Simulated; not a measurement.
# MnAu (Pm-3m): a series of runs

Runs on MnAu. Level: PBEsol. Tasks: single point, equation of state.

All numbers are computed with an electronic-structure code; they aren't measurements. Logs are shortened: lines on timing, memory, paths and dates and some standing lists are left out, and cuts for length are marked.

**1. Starting point**

It takes space group Pm-3m (No. 221, cubic). The conventional cell has a = 3.208 Å, b = 3.208 Å, c = 3.208 Å, α = 90.00°, β = 90.00°, γ = 90.00°. Au (site symmetry m-3m) is surrounded by 8 Mn at 2.78 Å. Around Mn (site symmetry m-3m) lie 8 Au at 2.78 Å.

The cell comes from a database or a generator and needn't be the stable form of this composition.

**2. Single point, PBEsol, collinear spin, ferromagnetic start, 15.51 Å³/atom (volume scaled by 0.94)**

Input file input.yaml:

```yaml
crystal:
  lattice:
    - [3.1422752455, 0.0, 0.0]
    - [0.0, 3.1422752455, 0.0]
    - [0.0, 0.0, 3.1422752455]
  atoms:
    - { symbol: Au, position: [0.0, 0.0, 0.0] }
    - { symbol: Mn, position: [0.5, 0.5, 0.5], spin: 4.0 }
kpoints:
  mp_grid: { grid: [8, 8, 8] }
scf:
  occupations: { method: fermi_dirac, width: 0.05 }
hamiltonian:
  xc: pbesol
  pseudopotentials: { kind: all_electron, lapw: { basis_error: 0.001 } }
magnetization:
  spin_polarized: true
output:
  forces: true
  stress: true
  eigenvalues: true
```

Potentials or basis: all-electron LAPW, scalar-relativistic.

Run with:

```
dft run input.yaml --threads 2 --pin off --max-ram 6144MiB --backend cpu --events-out ev --progress --plain --runs-dir out
```

The log of the run:

```text
Warning: RAYON_NUM_THREADS=2 ignored (pool sized by the plan → 2); use --threads N
LAPW: plane waves up to 8.328 Å⁻¹, error target 1.0e-3 eV per atom; small_component_spin mean_spin; Mn in spheres of 1.318 Å, 15 of its electrons in bands, Dirac shells []; Au in spheres of 1.403 Å, 43 of its electrons in bands, Dirac shells [] (how accurate: hamiltonian.pseudopotentials.lapw.basis_error, Limitations)
Engine: dft, aarch64-unknown-linux-gnu
Pseudopotentials: kind: all_electron
Pseudopotential: Au, LAPW, valence charge 43, lapw/all_electron/scalar/gaussian/Au, Koelling and Harmon's equation, gaussian nucleus
Pseudopotential: Mn, LAPW, valence charge 15, lapw/all_electron/scalar/gaussian/Mn, Koelling and Harmon's equation, gaussian nucleus
Functional definition: PBEsol
  exchange = pbesol_x
  correlation = pbesol_c
Crystal: 2 atoms, lattice volume = 31.026 Å³
Basis set: ecut = 264.2661093525679 eV, 305 PW (Γ), exchange–correlation at level 2
Bands: 38, of which v1, the nominal top of the filled ones, is band 29 counted from 1 (28 counted from 0)
Symmetry: 48 space group operations
Space group: Pm-3m (ITA 221), of the structure as read, at distance tolerance 3.1e-5 Å
Magnetic group: BNS 221.92 (UNI 1594), of the structure as read, at distance tolerance 3.1e-5 Å
k-points: 35 of 512
Non-local potential: Au, projectors of the file, none
Non-local potential: Mn, projectors of the file, none
Initial density: superposition of atomic densities (chi_scale 0.1, normalization cell, long waves kept (reshape's long-wave potential 0.00 eV rms))
Starting moments: Σ|m| = 4 μB on 1 of 2 sites
Initial wavefunctions: plane waves of lowest kinetic energy (no species holds an atomic orbital)
Functional: x = pbesol(κ = 0.804, μ = 0.12345679012345678), c = pbesol(β = 0.046)
iter 1 solved again at ethr=2.71e-3 eV; its pass at ethr=1.00e-1 eV (dr2=1.57e0 eV) is discarded
SCF iter   1: F=—  HF=-548581.661128 eV  |F-HF|=—  |Δ(HF+E_count)|=         —  Δρ=3.26e-2 (↑2.41e-2 ↓3.26e-2)  dr2=1.57e0  dr2_m=7.08e-3  M=3.848 μB ∫|m|=3.905 μB  β_m=0.30  ethr=2.71e-3  ⟨swp⟩=2.0  Hψ=16894  notcnv=0
Mixer restart at iter 1: flushing history
preconditioner: auto → Kerker (q_TF=auto, 3.028 Å⁻¹)  [metal: Δε(μ)=0.067 eV  Ē_g=11.694 eV  σ=0.050 eV  W_gap=0.30  n_scr=18 (ndim 8)  ℏωp=28.3 eV  f_vac=0.000  D(μ)=1.47/eV (n_scr^D=18)]
spin=Collinear: Kerker preconditioning applied to the charge; magnetization (m = ρ↑ − ρ↓) channel mixes plain (no charge-response kernel on spin).
iter 2 solved again at ethr=7.41e-5 eV; its pass at ethr=2.71e-3 eV (dr2=4.30e-2 eV) is discarded
SCF iter   2: F=—  HF=-548580.631241 eV  |F-HF|=—  |Δ(HF+E_count)|=    1.03e0  Δρ=7.64e-3 (↑5.39e-3 ↓7.64e-3)  dr2=4.29e-2  dr2_m=1.96e-3  M=3.902 μB ∫|m|=4.007 μB  β_m=0.30  ethr=7.41e-5  ⟨swp⟩=2.0  Hψ=13197  notcnv=0
SCF iter   3: F=—  HF=-548580.580762 eV  |F-HF|=—  |Δ(HF+E_count)|=         —  Δρ=6.17e-3 (↑5.33e-3 ↓6.17e-3)  dr2=4.84e-2  dr2_m=1.31e-3  M=3.906 μB ∫|m|=4.019 μB  β_m=0.42  ethr=7.40e-5  ⟨swp⟩=2.0  Hψ=7497  notcnv=0
the basis was enlarged: its passes take 875.7 KiB over the memory plan, 2 of 2 planned eigensolver slots
SCF iter   4: F=—  HF=-548580.571576 eV  |F-HF|=—  |Δ(HF+E_count)|=   9.19e-3  Δρ=4.25e-3 (↑3.46e-3 ↓4.25e-3)  dr2=2.29e-2  dr2_m=3.97e-4  M=3.898 μB ∫|m|=4.026 μB  β_m=0.49  ethr=7.40e-5  ⟨swp⟩=2.0  Hψ=7236  notcnv=0
SCF iter   5: F=—  HF=-548580.565328 eV  |F-HF|=—  |Δ(HF+E_count)|=   6.25e-3  Δρ=1.84e-3 (↑1.73e-3 ↓1.84e-3)  dr2=6.29e-3  dr2_m=4.39e-5  M=3.900 μB ∫|m|=4.043 μB  β_m=0.54  ethr=3.94e-5  ⟨swp⟩=2.0  Hψ=7236  notcnv=0
SCF iter   6: F=—  HF=-548580.564875 eV  |F-HF|=—  |Δ(HF+E_count)|=   4.53e-4  Δρ=9.14e-4 (↑8.73e-4 ↓9.14e-4)  dr2=1.83e-3  dr2_m=5.92e-7  M=3.898 μB ∫|m|=4.048 μB  β_m=0.74  ethr=1.08e-5  ⟨swp⟩=2.0  Hψ=7451  notcnv=0
SCF iter   7: F=—  HF=-548580.564903 eV  |F-HF|=—  |Δ(HF+E_count)|=   2.74e-5  Δρ=2.72e-4 (↑2.56e-4 ↓2.72e-4)  dr2=1.73e-4  dr2_m=7.69e-7  M=3.899 μB ∫|m|=4.052 μB  β_m=0.87  ethr=3.16e-6  ⟨swp⟩=2.0  Hψ=7451  notcnv=0
SCF iter   8: F=—  HF=-548580.564871 eV  |F-HF|=—  |Δ(HF+E_count)|=   3.21e-5  Δρ=5.67e-5 (↑4.22e-5 ↓5.67e-5)  dr2=2.00e-6  dr2_m=5.28e-8  M=3.901 μB ∫|m|=4.052 μB  β_m=0.94  ethr=2.99e-7  ⟨swp⟩=2.0  Hψ=7448  notcnv=0
SCF iter   9: F=—  HF=-548580.564871 eV  |F-HF|=—  |Δ(HF+E_count)|=   1.64e-7  Δρ=1.71e-5 (↑1.69e-5 ↓1.71e-5)  dr2=3.58e-7  dr2_m=3.85e-10  M=3.901 μB ∫|m|=4.052 μB  β_m=0.97  ethr=3.45e-9  ⟨swp⟩=2.4  Hψ=7513  notcnv=0
SCF iter  10: F=—  HF=-548580.564871 eV  |F-HF|=—  |Δ(HF+E_count)|=   4.48e-8  Δρ=5.66e-6 (↑5.66e-6 ↓5.33e-6)  dr2=3.92e-8  dr2_m=2.21e-10  M=3.901 μB ∫|m|=4.052 μB  β_m=0.98  ethr=6.17e-10  ⟨swp⟩=2.0  Hψ=7451  notcnv=0
SCF iter  11: F=-548580.564871 eV  HF=-548580.564871 eV  |F-HF|=5.82e-10  |Δ(HF+E_count)|=   1.68e-8  Δρ=9.76e-7 (↑9.76e-7 ↓9.52e-7)  dr2=8.83e-10  dr2_m=7.82e-12  M=3.901 μB ∫|m|=4.052 μB  ethr=6.77e-11  ⟨swp⟩=2.0  Hψ=7450  notcnv=0
SCF 1 converged in 11 iterations: F = -548580.564871 eV  dr2 = 8.83e-10
SCF converged after 11 iterations
Magnetization: 3.9007 μB (30.9504 up, 27.0496 down)
Absolute magnetization: 4.0519 μB (∫|ρ↑−ρ↓|)
Spin contamination: 0.1247 ħ² per cell (⟨S²⟩ above its minimum at these occupations)
Per-site moments (μB) at R_I (Å): [(0.06800365491402971, 1.4031892086467317), (3.787094627783519, 1.3181009390888678)]
Free energy (F): -548580.564871 eV
Harris-Foulkes:  -548580.564871 eV  (|F-HF|=5.82e-10)
Internal energy: -548580.555810 eV  (E = F + TS)
E sigma→0 (E₀):  -548580.560340 eV
Entropy (-TS):   -0.009061 eV (-4.530 meV/atom)
Fermi energy:    21.300176 eV
--- Per-component energies (eV) ---
  E_band       = -4185.605480
  E_kinetic    = 621199.019610
  E_xc         = -11165.588229
  E_electrostatic = -1158613.987191  (all electrons and nuclei)
  E_smearing   = -0.009061  (= −TS)
  E_closure    = 0.000000  (closes the sum)
  E_atoms      = -548566.716174  (free atoms, spherical and without spin; not in F)
  Σ components = -548580.564871   (vs F -548580.564871, Δ=0.00e0)
  Basis errors (estimates in eV, not in F): energy 2.7e-4 per atom: plane waves 2.3e-4 (1.2e-4 summed), levels above the bands 4.1e-124, relativity 3.1e-9, radial functions 3.9e-5, core shells 3.4e-8; eigenvalues (radial functions only) 3.6e-6; not estimated: angular momenta, meshes, grids; target (lapw.basis_error) 1.0e-3; muffin-tin radii Mn 1.318 Å, Au 1.403 Å
--- Forces (eV/Å), atoms counted from 1 ---
  atom   1  Au    -0.00000000     0.00000000    -0.00000000
  atom   2  Mn     0.00000000     0.00000000     0.00000000
  max |Σ_I F_I| component: 1.04e-29 eV/Å
--- Stress (GPa, compression-positive) ---
        1.047616       0.000000       0.000000
        0.000000       1.047616       0.000000
        0.000000       0.000000       1.047616
  P = ⅓ Tr σ = 1.0476 GPa (10.476 kbar)
--- Band table (eV; the first three rows and the last of 70) ---
  k-point 0 ↑: bands = ["-302.0327", "-302.0327", "-302.0327", "-302.0082", "-302.0082", "-84.9582", "-59.7220", "-58.0093", "-57.9916", "-57.9916", "-57.9916", "-57.9775", "-57.9775", "-57.9775", "-36.3184", "-36.3184", "-36.3184", "-28.5790", "-28.5790", "-28.5790", "11.5090", "14.5862", "14.5862", "16.7629", "16.7629", "16.7629", "18.9860", "18.9860", "19.9749", "19.9749", "19.9749", "27.6411", "27.6411", "27.6411", "33.7272", "35.1499", "35.1499", "38.9983"]
  k-point 1 ↑: bands = ["-302.0327", "-302.0327", "-302.0327", "-302.0082", "-302.0082", "-84.9580", "-59.7217", "-58.0093", "-57.9916", "-57.9916", "-57.9916", "-57.9775", "-57.9775", "-57.9775", "-36.3243", "-36.3178", "-36.3178", "-28.5841", "-28.5789", "-28.5789", "11.7933", "14.6890", "14.7473", "16.7182", "16.7182", "16.8348", "18.8534", "19.0366", "19.7266", "19.7266", "19.8836", "26.0733", "28.2594", "28.2594", "34.2176", "34.9135", "36.5013", "38.8243"]
  k-point 2 ↑: bands = ["-302.0327", "-302.0327", "-302.0327", "-302.0082", "-302.0082", "-84.9577", "-59.7209", "-58.0093", "-57.9916", "-57.9916", "-57.9916", "-57.9776", "-57.9775", "-57.9775", "-36.3384", "-36.3164", "-36.3164", "-28.5963", "-28.5787", "-28.5787", "12.5820", "14.9692", "15.1737", "16.6107", "16.6107", "17.0284", "18.4999", "19.1521", "19.2188", "19.2188", "19.6432", "23.4197", "29.8557", "29.8557", "34.1820", "34.3908", "38.5605", "39.0352"]
  k-point 34 ↓: bands = ["-302.0193", "-302.0193", "-302.0193", "-301.9974", "-301.9974", "-84.8707", "-57.9884", "-57.9729", "-57.9729", "-57.9729", "-57.9609", "-57.9609", "-57.9609", "-55.7068", "-36.2550", "-36.2550", "-36.2550", "-24.6763", "-24.6763", "-24.6763", "15.2744", "15.2744", "15.2744", "18.3013", "18.3013", "19.7975", "19.7975", "19.7975", "23.4967", "23.4967", "24.7771", "28.4434", "28.4434", "28.4434", "28.7246", "29.3905", "29.3905", "29.3905"]
```

Wall time 20 s (2 threads of Arm Neoverse V1, shared host); peak memory 0.49 GiB.

Results:

```yaml
Free_energy: -548580.5649 eV
Pressure: 1.0 GPa
Band_gap_on_the_k_mesh: none (metal or under the smearing width)
Net_moment: 3.90 μB per cell
Absolute_moment: 4.05 μB per cell
Site_moments: Au +0.07; Mn +3.79 μB
```

**3. Single point, PBEsol, collinear spin, ferromagnetic start, 15.84 Å³/atom (volume scaled by 0.96)**

Changes to input.yaml since step 2:

```diff
@@ -2,5 +2,5 @@
   lattice:
-    - [3.1422752455, 0.0, 0.0]
-    - [0.0, 3.1422752455, 0.0]
-    - [0.0, 0.0, 3.1422752455]
+    - [3.1644046735, 0.0, 0.0]
+    - [0.0, 3.1644046735, 0.0]
+    - [0.0, 0.0, 3.1644046735]
   atoms:
```

Potentials or basis: all-electron LAPW, scalar-relativistic.

Run with:

```
dft run input.yaml --threads 2 --pin off --max-ram 6144MiB --backend cpu --events-out ev --progress --plain --runs-dir out
```

It took 20 s on 2 threads of Arm Neoverse V1, shared host; peak memory 0.49 GiB.

It converged, with:

```yaml
Free_energy: -548580.5634 eV
Pressure: -1.7 GPa
Band_gap_on_the_k_mesh: none (metal or under the smearing width)
Net_moment: 3.95 μB per cell
Absolute_moment: 4.10 μB per cell
Site_moments: Au +0.06; Mn +3.84 μB
```

**4. Single point, PBEsol, collinear spin, ferromagnetic start, 16.17 Å³/atom (volume scaled by 0.98)**

Changes to input.yaml since step 3:

```diff
@@ -2,5 +2,5 @@
   lattice:
-    - [3.1644046735, 0.0, 0.0]
-    - [0.0, 3.1644046735, 0.0]
-    - [0.0, 0.0, 3.1644046735]
+    - [3.1862288437, 0.0, 0.0]
+    - [0.0, 3.1862288437, 0.0]
+    - [0.0, 0.0, 3.1862288437]
   atoms:
```

Run with:

```
dft run input.yaml --threads 2 --pin off --max-ram 6144MiB --backend cpu --events-out ev --progress --plain --runs-dir out
```

It took 20 s on 2 threads of Arm Neoverse V1, shared host; peak memory 0.49 GiB.

It converged, with:

| Quantity | Value |
| --- | --- |
| Free energy | -548580.5514 eV |
| Pressure | -4.0 GPa |
| Band gap on the k mesh | none (metal or under the smearing width) |
| Net moment | 4.00 μB per cell |
| Absolute moment | 4.15 μB per cell |
| Site moments | Au +0.06; Mn +3.89 μB |

**5. Single point, PBEsol, collinear spin, ferromagnetic start, 16.50 Å³/atom**

Changes to input.yaml since step 4:

```diff
@@ -2,5 +2,5 @@
   lattice:
-    - [3.1862288437, 0.0, 0.0]
-    - [0.0, 3.1862288437, 0.0]
-    - [0.0, 0.0, 3.1862288437]
+    - [3.20775807, 0.0, 0.0]
+    - [0.0, 3.20775807, 0.0]
+    - [0.0, 0.0, 3.20775807]
   atoms:
```

Run with:

```
dft run input.yaml --threads 2 --pin off --max-ram 6144MiB --backend cpu --events-out ev --progress --plain --runs-dir out
```

Run time: 19 s. Hardware: 2 threads of Arm Neoverse V1, shared host; peak memory 0.49 GiB.

The run converged. Its results:

```
Free energy            : -548580.5305 eV
Pressure               : -6.0 GPa
Band gap on the k mesh : none (metal or under the smearing width)
Net moment             : 4.06 μB per cell
Absolute moment        : 4.21 μB per cell
Site moments           : Au +0.06; Mn +3.94 μB
```

**6. Single point, PBEsol, collinear spin, ferromagnetic start, 16.83 Å³/atom (volume scaled by 1.02)**

Changes to input.yaml since step 5:

```diff
@@ -2,5 +2,5 @@
   lattice:
-    - [3.20775807, 0.0, 0.0]
-    - [0.0, 3.20775807, 0.0]
-    - [0.0, 0.0, 3.20775807]
+    - [3.22900212, 0.0, 0.0]
+    - [0.0, 3.22900212, 0.0]
+    - [0.0, 0.0, 3.22900212]
   atoms:
```

Potentials or basis: all-electron LAPW, scalar-relativistic.

Run with:

```
dft run input.yaml --threads 2 --pin off --max-ram 6144MiB --backend cpu --events-out ev --progress --plain --runs-dir out
```

It took 19 s on 2 threads of Arm Neoverse V1, shared host; peak memory 0.49 GiB.

The run converged. Its results:

```
Free energy            : -548580.5019 eV
Pressure               : -7.8 GPa
Band gap on the k mesh : none (metal or under the smearing width)
Net moment             : 4.12 μB per cell
Absolute moment        : 4.25 μB per cell
Site moments           : Au +0.07; Mn +3.99 μB
```

**7. Single point, PBEsol, collinear spin, ferromagnetic start, 17.16 Å³/atom (volume scaled by 1.04)**

Changes to input.yaml since step 6:

```diff
@@ -2,5 +2,5 @@
   lattice:
-    - [3.22900212, 0.0, 0.0]
-    - [0.0, 3.22900212, 0.0]
-    - [0.0, 0.0, 3.22900212]
+    - [3.2499702538, 0.0, 0.0]
+    - [0.0, 3.2499702538, 0.0]
+    - [0.0, 0.0, 3.2499702538]
   atoms:
```

Run with:

```
dft run input.yaml --threads 2 --pin off --max-ram 6144MiB --backend cpu --events-out ev --progress --plain --runs-dir out
```

It took 19 s on 2 threads of Arm Neoverse V1, shared host; peak memory 0.48 GiB.

The run converged. Its results:

```
Free energy            : -548580.4663 eV
Pressure               : -9.4 GPa
Band gap on the k mesh : none (metal or under the smearing width)
Net moment             : 4.17 μB per cell
Absolute moment        : 4.30 μB per cell
Site moments           : Au +0.07; Mn +4.04 μB
```

**8. Single point, PBEsol, collinear spin, ferromagnetic start, 17.49 Å³/atom (volume scaled by 1.06)**

Changes to input.yaml since step 7:

```diff
@@ -2,5 +2,5 @@
   lattice:
-    - [3.2499702538, 0.0, 0.0]
-    - [0.0, 3.2499702538, 0.0]
-    - [0.0, 0.0, 3.2499702538]
+    - [3.2706712594, 0.0, 0.0]
+    - [0.0, 3.2706712594, 0.0]
+    - [0.0, 0.0, 3.2706712594]
   atoms:
```

Run with:

```
dft run input.yaml --threads 2 --pin off --max-ram 6144MiB --backend cpu --events-out ev --progress --plain --runs-dir out
```

Wall time 20 s (2 threads of Arm Neoverse V1, shared host); peak memory 0.48 GiB.

Results (log left out):

- Free energy: -548580.4244 eV
- Pressure: -10.9 GPa
- Band gap on the k mesh: none (metal or under the smearing width)
- Net moment: 4.21 μB per cell
- Absolute moment: 4.34 μB per cell
- Site moments: Au +0.07; Mn +4.08 μB

**9. Equation of state, PBEsol, collinear spin, ferromagnetic start**

Potentials or basis: all-electron LAPW, scalar-relativistic.

This step only gathers the single runs of the series.

What came out:

- Equilibrium volume: 15.63 Å³/atom
- Bulk modulus: 127 GPa
- Pressure derivative of the bulk modulus: 5.1 (rough: it moves with the points fitted)

Energy against volume, from the lowest point:
```tsv
volume (Å³/atom)	energy (meV/atom)
15.513	0.00
15.843	0.76
16.173	6.74
16.503	17.19
16.834	31.51
17.164	49.27
17.494	70.22
```
